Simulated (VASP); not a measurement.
**TiSi: single point with HSE(alpha, omega)**

TiSi:

```
CELL_PARAMETERS angstrom
3.79895 0.00000 0.00000
0.00000 1.80670 2.13948
0.00000 -1.80670 2.13948
ATOMIC_POSITIONS crystal
Ti 0.00000 0.04484 0.04484
Si 0.50000 0.55666 0.55666
```

The cell comes from a database or a generator and needn't be the stable form of this composition.

```json
{
  "Program": "VASP 6.6.1",
  "Task": "single point",
  "Functional": "HSE(alpha, omega)",
  "Potentials or basis": "VASP PAW PBE potentials, release 64 (Ti_sv, Si)",
  "Cutoff": "520 eV",
  "k mesh": "4 × 5 × 5",
  "Occupations": "fermi-dirac, width 0.05 eV",
  "Spin": "no spin polarisation",
  "Screening parameter": "0.1",
  "Grid for exact exchange (PRECFOCK)": "Fast",
  "Further INCAR settings": "ALGO = Normal; EDIFF = 1e-06"
}
```

```json
{
 "Pressure": "-2.4 GPa",
 "Largest force": "0.044 eV/Å",
 "Band gap on the k mesh": "none (metal or under the smearing width)"
}
```

Forces in eV/Å, atoms in the order of the input:
```
Ti   0.000  0.000  0.044
Si   0.000  0.000 -0.044
```

Stress tensor (GPa, compression positive):
```
-6.90  0.00  0.00
 0.00 -4.31  0.00
 0.00  0.00  3.92
```

Levels at points of the mesh, in eV from the Fermi level:
| k point | band 5 | band 6 | band 7 | band 8 | band 9 | band 10 | band 11 | band 12 |
| --- | --- | --- | --- | --- | --- | --- | --- | --- |
| (0.00, 0.00, 0.00) | -13.41 | -2.79 | -2.13 | -1.72 | 2.52 | 3.65 | 4.22 | 6.03 |
| (0.50, 0.00, 0.00) | -11.86 | -7.71 | -1.34 | 1.10 | 1.38 | 2.86 | 4.36 | 7.90 |

It took 5.6 min on 1 thread of Intel(R) Xeon(R) Platinum 8375C CPU @ 2.90GHz (Ice Lake) (shared host), peak memory 0.25 GiB.

Caveat: the k mesh is coarse (spacing up to 0.46 Å⁻¹), so the values aren't converged, least of all with exact exchange; the PAW data sets were made with another functional, which shifts forces and pressure a little.
